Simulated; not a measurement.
Theory: DFT PBE, scalar-relativistic, plane waves, PAW. All cells share a 420 eV cutoff and Γ-centred k meshes spaced about 0.3 Å⁻¹ or finer (0.25 for metals, 2π included). No spin polarisation. Cell and atoms relax within the symmetry of the start, first on a coarse mesh.

One candidate of a structure search for LuH2 was a random cell (P6_3mc), with a guessed size:

```
Lu H
1.0
     4.08812    0.00000    0.00000
    -2.04406    3.54042    0.00000
     0.00000    0.00000    5.48134
Lu H
2 4
Cartesian
  0.0000 2.3603 0.2582
  2.0441 1.1801 2.9989
  0.0000 0.0000 2.3276
  0.0000 0.0000 5.0682
  0.0000 2.3603 3.4815
  2.0441 1.1801 0.7408
```

Problem. Where does the relaxation end?

Solution. It goes from P6_3mc at 13.2 Å³/atom to P6_3mc at 11.1 Å³/atom. Conventional cell: a = 3.527 Å, c = 6.174 Å. Lu is surrounded by 7 H at 2.10–2.24 Å; H on its first site has 3 Lu at 2.10 Å and 6 H at 2.49–2.62 Å; H on its second site has 4 Lu at 2.16–2.24 Å and 6 H at 2.49–2.62 Å.

```yaml
crystal:
  lattice:
    - [3.52728, 0.00000, 0.00000]
    - [-1.76364, 3.05472, 0.00000]
    - [0.00000, 0.00000, 6.17366]
  atoms:
    - { symbol: Lu, position: [0.33333, 0.66667, 0.01357] }
    - { symbol: Lu, position: [0.66667, 0.33333, 0.51357] }
    - { symbol: H, position: [0.00000, 0.00000, 0.42998] }
    - { symbol: H, position: [0.00000, 0.00000, 0.92998] }
    - { symbol: H, position: [0.33333, 0.66667, 0.66335] }
    - { symbol: H, position: [0.66667, 0.33333, 0.16335] }
```

Problem. How far does this end lie above the lowest LuH2 cell of the search, and what is that cell?

Solution. It lies 186 meV/atom above the lowest cell, into which a cell as deposited in COD also relaxes. That cell is of the fluorite type. Space group Fm-3m (No. 225), cubic, a = 5.019 Å. Around Lu lie 8 H at 2.17 Å; H is surrounded by 4 Lu at 2.17 Å and 6 H at 2.51 Å. Counting H atoms around Lu (those within 1.25 times the shortest such distance or 1.15 times the sum of covalent radii), the guess's end has Lu 7 and the lowest cell has Lu 8. The lowest cell has 10.5 Å³/atom and no gap on its mesh; the guess's end has none either.

With hydrogen, zero-point motion can shift such differences by 10 meV/atom or more. The guess's end is held by its symmetry and can be a saddle point. Forms with larger cells weren't tried and may lie lower. Some candidate types were left out of the draw beforehand, so a known form may be missing.

Run times: 5 of the runs behind this (PBE cell relaxation; inputs of 3 to 6 atoms) needed 25 s to 4.6 min of wall time each (median 26 s), on one thread of Intel Xeon at 2.5 GHz (Skylake/Cascade Lake). Launch command: `dft run input.yaml --threads 1 --pin off --max-ram 2560MiB --backend cpu --events-out ev --progress --plain --runs-dir out`. The hosts were shared, and the program was a development build.
